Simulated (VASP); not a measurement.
# Li3BrO (Pm-3m) in VASP: single point with PBE

Aim: the single point of Li3BrO with PBE.

All numbers are computed with VASP 6.6.1; they aren't measurements. Logs are shortened: lines on timing, memory, paths and dates and some standing lists are left out, and cuts for length are marked.

## (1) Starting point

Symmetry: Pm-3m, No. 221, cubic system. The conventional cell has a = 4.056 Å, b = 4.056 Å, c = 4.056 Å, α = 90.00°, β = 90.00°, γ = 90.00°. Around Li (site symmetry 4/mmm) lie 2 O at 2.03 Å. Around Br (site symmetry m-3m) lie 12 Li at 2.87 Å. Around O (site symmetry m-3m) lie 6 Li at 2.03 Å.

## (2) Single point, PBE

INCAR reads:

```
SYSTEM = Li3BrO
ALGO = Normal
EDIFF = 1E-6
ENCUT = 520
GGA = PE
ISIF = 2
ISMEAR = 0
LASPH = .TRUE.
LCHARG = .FALSE.
LREAL = .FALSE.
LWAVE = .FALSE.
NBANDS = 19
NELM = 100
PREC = Accurate
SIGMA = 0.1
```

KPOINTS reads:

```
k-points
0
G
  4 4 4
  0 0 0
```

POSCAR reads:

```
Li3BrO
1.0
    4.0560000000      0.0000000000      0.0000000000
    0.0000000000      4.0560000000      0.0000000000
    0.0000000000      0.0000000000      4.0560000000
Li Br O
3 1 1
Direct
    0.5000000000      0.0000000000      0.0000000000
    0.0000000000      0.5000000000      0.0000000000
    0.0000000000      0.0000000000      0.5000000000
    0.5000000000      0.5000000000      0.5000000000
    0.0000000000      0.0000000000      0.0000000000
```

Potentials or basis: VASP PAW PBE potentials, release 64 (Li_sv, Br, O).

Started as:

```console
$ cat potpaw_PBE.64/Li_sv/POTCAR potpaw_PBE.64/Br/POTCAR potpaw_PBE.64/O/POTCAR > POTCAR
$ mpirun -np 1 vasp_std > vasp.out
```

OUTCAR:

```text
SYSTEM = Li3BrO
   EDIFF = 1E-6
   ENCUT = 520
   GGA = PE
   ISIF = 2
   ISMEAR = 0
   LASPH = .TRUE.
   LREAL = .FALSE.
   NELM = 100
   PREC = Accurate

 ion  position               nearest neighbor table
   1  0.500  0.000  0.000-   5 2.03   5 2.03
   2  0.000  0.500  0.000-   5 2.03   5 2.03
   3  0.000  0.000  0.500-   5 2.03   5 2.03
   4  0.500  0.500  0.500-
   5  0.000  0.000  0.000-   1 2.03   2 2.03   3 2.03   3 2.03   2 2.03   1 2.03

  LATTYP: Found a simple cubic cell.
 ALAT       =     4.0560000000

  Lattice vectors:

 A1 = (   4.0560000000,   0.0000000000,   0.0000000000)
 A2 = (   0.0000000000,   4.0560000000,   0.0000000000)
 A3 = (   0.0000000000,   0.0000000000,   4.0560000000)

Analysis of symmetry for initial positions (statically):
=====================================================================
 Subroutine PRICEL returns:
 Original cell was already a primitive cell.

 Routine SETGRP: Setting up the symmetry group for a
 simple cubic supercell.

 Subroutine GETGRP returns: Found 48 space group operations
 (whereof 48 operations were pure point group operations)
 out of a pool of 48 trial point group operations.

The static configuration has the point symmetry O_h .

Analysis of symmetry for dynamics (positions and initial velocities):
=====================================================================
 Subroutine PRICEL returns:
 Original cell was already a primitive cell.

 Routine SETGRP: Setting up the symmetry group for a
 simple cubic supercell.

 Subroutine GETGRP returns: Found 48 space group operations
 (whereof 48 operations were pure point group operations)
 out of a pool of 48 trial point group operations.

The dynamic configuration has the point symmetry O_h .

 Subroutine INISYM returns: Found 48 space group operations
 (whereof 48 operations are pure point group operations),
 and found     1 'primitive' translations

----------------------------------------------------------------------------------------

                                     Primitive cell

  volume of cell :      66.7258

  direct lattice vectors                    reciprocal lattice vectors
[... 76 lines left out ...]
   ENCUT  =  520.0 eV  38.22 Ry    6.18 a.u.   7.54  7.54  7.54*2*pi/ulx,y,z
   NELM   =    100;   NELMIN=  2; NELMDL= -5     # of ELM steps
   EDIFF  = 0.1E-05   stopping-criterion for ELM
   LREAL  =      F    real-space projection
   EDIFFG = 0.1E-04   stopping-criterion for IOM
   NSW    =      0    number of steps for IOM
   IBRION =     -1    ionic relax: 0-MD 1-quasi-New 2-CG
   NFREE  =      0    steps in history (QN), initial steepest desc. (CG)
   ISIF   =      2    stress and relaxation
   ISYM   =      2    0-nonsym 1-usesym 2-fastsym
   POTIM  = 0.5000    time-step for ionic-motion
   TEBEG  =    0.0;   TEEND  =   0.0 temperature during run
   PSTRESS=    0.0 pullay stress
   NELECT =      22.0000    total number of electrons
   NUPDOWN=      -1.0000    fix difference up-down
   EMIN   =  10.00;   EMAX   =-10.00  energy-range for DOS
   EFERMI =   0.00;   METHOD = LEGACY
   ISMEAR =     0;   SIGMA  =   0.10  broadening in eV -4-tet -1-fermi 0-gaus
   EFERMI_NEDOS =   21; number of points for ismear=-14 and -15
   IALGO  =     38    algorithm
   IMIX   =      4    mixing-type and parameters
     AMIX     =   0.40;   BMIX     =  1.00
     AMIX_MAG =   1.60;   BMIX_MAG =  1.00
  volume/ion in A,a.u.               =      13.35        90.06
  Fermi-wavevector in a.u.,A,eV,Ry     =   1.130970  2.137224 17.403121  1.279093
  Thomas-Fermi vector in A             =   2.267668
   LORBIT       =      0    0 simple, 1 ext, 2 COOP (PROOUT), +10 PAW based schemes
   GGA     = PE    functional components
   LHFCALC =     F    Hartree Fock is set to
   AEXX    =    0.0000 exact exchange contribution
   IVDW    =     0    specifies the selected vdW correction
   LEPSILON=     F    determine dielectric tensor
   LRPA    =     F    only Hartree local field effects (RPA)
 non-spin polarized calculation
 Gauss-broadening in eV      SIGMA  =   0.10
  energy-cutoff  :      520.00
  volume of cell :       66.73
 maximum number of plane-waves:      1856
   NGX = 15   NGY = 15   NGZ = 15

 number of electron      21.9999986 magnetization

 Free energy of the ion-electron system (eV)
  ---------------------------------------------------
  ext. energy  EPLUGINS =         0.00000000
  ---------------------------------------------------
  free energy    TOTEN  =       -20.83849123 eV

  energy without entropy =      -20.83849123  energy(sigma->0) =      -20.83849123

 E-fermi :   2.0203     XC(G=0):  -8.9735

 val. band max:        1.5611852776   @ k =   0.5000   0.5000   0.0000
 cond. band min:       5.6586608440   @ k =   0.0000   0.0000   0.0000
 fundamental gap:      4.0974755664
 Fermi energy:         2.0202857476

 k-point     1 :       0.0000    0.0000    0.0000
  band No.  band energies     occupation
      1     -42.3987      2.00000
      2     -42.3563      2.00000
      3     -42.3563      2.00000
      4     -13.4864      2.00000
      5     -12.6807      2.00000
      6      -1.2298      2.00000
[... 197 lines left out ...]
      6      -1.9243      2.00000
[... 11 lines left out ...]
     18      11.0780      0.00000
     19      16.5548      0.00000

------------------------ aborting loop because EDIFF is reached ----------------------------------------

  FORCE on cell =-STRESS in cart. coord.  units (eV):
  Direction    XX          YY          ZZ          XY          YZ          ZX
  --------------------------------------------------------------------------------------
  -------------------------------------------------------------------------------------
  Total       -0.9701728     -0.9701728     -0.9701728     -0.0000000     -0.0000000      0.0000000
  in kB      -23.2951669    -23.2951669    -23.2951669     -0.0000000     -0.0000000      0.0000000
  external PRESSURE =     -23.2951669 kB  Pullay stress =       0.0000000 kB

 VOLUME and BASIS-vectors are now :
 -----------------------------------------------------------------------------
  energy-cutoff  :      520.00
  volume of cell :       66.73
      direct lattice vectors                 reciprocal lattice vectors
     4.056000000  0.000000000  0.000000000     0.246548323  0.000000000  0.000000000
     0.000000000  4.056000000  0.000000000     0.000000000  0.246548323  0.000000000
     0.000000000  0.000000000  4.056000000     0.000000000  0.000000000  0.246548323

 POSITION                                       TOTAL-FORCE (eV/Angst)
 -----------------------------------------------------------------------------------
      2.02800      0.00000      0.00000         0.000000      0.000000      0.000000
      0.00000      2.02800      0.00000         0.000000      0.000000      0.000000
      0.00000      0.00000      2.02800         0.000000      0.000000      0.000000
      2.02800      2.02800      2.02800         0.000000      0.000000      0.000000
      0.00000      0.00000      0.00000         0.000000      0.000000      0.000000
 -----------------------------------------------------------------------------------
    total drift:                                0.000000     -0.000000      0.000000

  FREE ENERGIE OF THE ION-ELECTRON SYSTEM (eV)
  ---------------------------------------------------
  free  energy   TOTEN  =       -20.8384912318 eV

  energy  without entropy=      -20.8384912318  energy(sigma->0) =      -20.83849123
```

stdout:

```text
POSCAR found type information on POSCAR LiBrO
 POSCAR found :  3 types and       5 ions
 scaLAPACK will be used
 LDA part: xc-table for (Slater+PW92), standard interpolation
 POSCAR, INCAR and KPOINTS ok, starting setup
 FFT: planning ... GRIDC
 FFT: planning ... GRID_SOFT
 FFT: planning ... GRID
 WAVECAR not read
 entering main loop
```

Wall time 6.9 s (1 thread of Intel Xeon 6975P-C (Granite Rapids), shared host); peak memory 0.16 GiB.

What came out:

* Free energy: -20.8385 eV
* Band gap on the k mesh: 4.10 eV, indirect (least direct gap 4.34 eV)

Caveat: the cutoff is under 1.25 times the usual one of these potentials, so pressure, stress and relaxed cells hold a basis-set (Pulay) error. PBE gaps usually lie below the measured ones, often by a third to a half.
